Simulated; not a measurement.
ZnSnO₃ (R-3): zone-centre phonons and dielectric response

Perturbation theory with PBEsol in a PAW code on the PBEsol cell, ground state and force constants on a 4×4×4 mesh. The values are computed, spin-unpolarised, and not measurements.

Space group R-3 (No. 148), trigonal; conventional cell a = 5.308 Å, c = 14.026 Å, 11.41 Å³ an atom. Zn has 6 O at 2.02–2.29 Å; Sn has 6 O at 2.05–2.12 Å; O has 2 Zn at 2.02–2.29 Å and 2 Sn at 2.05–2.12 Å.

```cif
data_structure
_symmetry_space_group_name_H-M 'P 1'
_symmetry_Int_Tables_number 1
_cell_length_a 5.5900
_cell_length_b 5.5900
_cell_length_c 5.5900
_cell_angle_alpha 56.686
_cell_angle_beta 56.686
_cell_angle_gamma 56.686
_cell_volume 114.06
loop_
_atom_site_label
_atom_site_type_symbol
_atom_site_fract_x
_atom_site_fract_y
_atom_site_fract_z
_atom_site_occupancy
Zn1 Zn 0.36501 0.36501 0.36501 1
Zn2 Zn 0.63499 0.63499 0.63499 1
Sn1 Sn 0.14918 0.14918 0.14918 1
Sn2 Sn 0.85082 0.85082 0.85082 1
O1 O 0.04964 0.44636 0.75765 1
O2 O 0.75765 0.04964 0.44636 1
O3 O 0.44636 0.75765 0.04964 1
O4 O 0.95036 0.55364 0.24235 1
O5 O 0.55364 0.24235 0.95036 1
O6 O 0.24235 0.95036 0.55364 1
```

Optical modes without the longitudinal term:

| ω (cm⁻¹) | degeneracy | IR intensity, summed over the level ((D/Å)²/amu) |
| --- | --- | --- |
| 113 | 1 | 0.00 |
| 163 | 2 | 0.00 |
| 163 | 1 | 0.00 |
| 165 | 1 | 15.78 |
| 170 | 2 | 2.32 |
| 228 | 2 | 0.00 |
| 282 | 2 | 0.00 |
| 294 | 2 | 36.84 |
| 319 | 1 | 10.39 |
| 373 | 1 | 0.00 |
| 412 | 2 | 0.00 |
| 443 | 2 | 56.47 |
| 484 | 1 | 20.03 |
| 500 | 2 | 12.26 |
| 521 | 1 | 0.00 |
| 568 | 1 | 0.33 |
| 598 | 2 | 0.00 |
| 607 | 1 | 0.00 |

The zone-centre optical frequencies run from 113 to 607 cm⁻¹, none imaginary (the rest of the zone wasn't tested). With the long-range field the highest mode reaches 617 cm⁻¹. By the program's warning the force constants, and with them frequencies and ε⁰, aren't converged on this mesh. Of the real levels 8 are infrared active, the strongest at 443 cm⁻¹.

The clamped-ion dielectric constant comes out as 4.96 along x and y, 4.64 along z. With the ions relaxed, ε⁰ is 12.8 along x and y, 19.1 along z. Born charges, averaged over directions: Zn +2.50, Sn +3.92, O -2.14 e.

Wall-clock times: PBE band structure (10 atoms), 8.1 s; PBE relaxation (10 atoms), 36 s; PBEsol relaxation (10 atoms), 39 s; PBEsol phonon run, 2.4 min. They ran on 4 threads of Arm Neoverse V1. Launch command: `dft run input.yaml --threads 4 --pin off --max-ram 6451MiB --backend cpu --events-out ev --progress --plain --runs-dir out`. The times give a sense of scale, and aren't a controlled comparison. The hosts were shared, so the times are rough. The program was a development build.
